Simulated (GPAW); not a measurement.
A run of GPAW 26.7.0 is set up as follows.

The input run.py:

```python
from ase.calculators.mixing import SumCalculator
from ase.filters import FrechetCellFilter
from ase.io import read, write
from ase.optimize import BFGS
from ase.units import GPa
from dftd3.ase import DFTD3
from gpaw import GPAW, PW

atoms = read('POSCAR')

calc = GPAW(mode=PW(600),
            xc='PBE',
            kpts={'size': (10, 10, 8), 'gamma': True},
            occupations={'name': 'fermi-dirac', 'width': 0.05},
            nbands=20,
            convergence={'density': 1e-05, 'forces': 0.0001},
            maxiter=150,
            txt='gpaw.txt')
atoms.calc = SumCalculator([calc, DFTD3(method='pbe', damping='d3bj')])
opt = BFGS(FrechetCellFilter(atoms, scalar_pressure=5 * GPa), trajectory='relax.traj', logfile='-')
done = opt.run(fmax=0.02, steps=40)
calc.write('gs.gpw')
write('result.traj', atoms)
print('Converged:', done)
print('Cell:', atoms.cell.cellpar().round(4))
print('Volume:', round(atoms.get_volume(), 4))
print(atoms.get_scaled_positions().round(5))
```

POSCAR

```
MoP
1.0
    3.2230000000      0.0000000000      0.0000000000
   -1.6115000000      2.7911998764      0.0000000000
    0.0000000000      0.0000000000      3.1910000000
Mo P
1 1
Direct
    0.0000000000      0.0000000000      0.0000000000
    0.3333333333      0.6666666667      0.5000000000
```

Potentials or basis: GPAW PAW data sets (gpaw-data 1.2.1), pw.

Run with:

```sh
$ OMP_NUM_THREADS=1 python run.py
```

(1) Predict the band gap on the k mesh.

(2) What does it give for the relaxed volume?

(3) Predict the space group after relaxing (to 0.05 Å).

(4) Estimate the dispersion energy per atom.

## Answers

(1) none (metal or under the smearing width).

(2) 13.81 Å³/atom.

(3) P-6m2 (No. 187).

(4) -0.654 eV.

Caveat: the real-space grid changes only in steps as the cell moves; pairwise dispersion overbinds metals, which lowers pressure and volume.

Time and hardware: the PBE+D3(BJ) cell relaxation behind this (2 atoms in its input) took 1.7 min on one thread of Arm Neoverse V1. The host was shared with other jobs.
